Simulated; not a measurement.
Gd: the effect of fixed moment

Crystal: Gd.

```
Gd
1.0
    -2.02500    2.02500    2.02500
     2.02500   -2.02500    2.02500
     2.02500    2.02500   -2.02500
Gd
1
Direct
  0.00000 0.00000 0.00000
```

This isn't the form of Gd at room conditions, which is hcp.

Alike in all runs:

| Item | Value |
| --- | --- |
| Program | unnamed code |
| Task | single point |
| Functional | PBEsol |
| Potentials or basis | built-in PAW |
| Cutoff | 420 eV (not typed: the program's choice for these potentials) |
| k mesh | 8 × 8 × 8 |
| Occupations | fermi-dirac, width 0.05 eV |

```tsv
fixed moment	spin	starting moments	energy over the lowest run (meV/atom)	pressure (GPa)
0	collinear spin, program default start	-	7221.8	-4.6
1.8	collinear spin, ferromagnetic start	[1.8] μB	5269.6	0.1
3.5	collinear spin, ferromagnetic start	[3.5] μB	?	?
5.2	collinear spin, ferromagnetic start	[5.2] μB	653.6	1.1
7	collinear spin, ferromagnetic start	[7.0] μB	0.0	-2.0
8.8	collinear spin, ferromagnetic start	[8.8] μB	113.7	0.1
10.5	collinear spin, ferromagnetic start	[10.5] μB	6154.8	0.2
14	collinear spin, ferromagnetic start	[14.0] μB	44666.7	7.9
```

Problem. What does the run with fixed moment 3.5 give?

Solution. Energy over the lowest run 2774.4 meV/atom; pressure 1.7 GPa.

Worked out: A parabola through the other rows of the energy over the lowest run, of slope -1880 meV/atom per unit of fixed moment there, gives -2583.3 meV/atom, against the run's 2774.4. The pressure follows no smooth curve through the other rows.

Caveats: the total moment is fixed, so each spin has its own Fermi level; the PAW data sets come from PBE, with cores solved anew for the run's functional, which leaves a small shift of forces and pressure; the thresholds are loose for stress.

Timing: 8 timed runs behind this (PBEsol single point) took 1.2 to 2.7 s of wall time each (median 1.6 s), on 2 threads of Arm Neoverse V2. Launch command: `dft run input.yaml --threads 2 --pin off --max-ram 5632MiB --backend cpu --events-out ev --progress --plain --runs-dir out`. The hosts were shared with other jobs. The program was a development build.
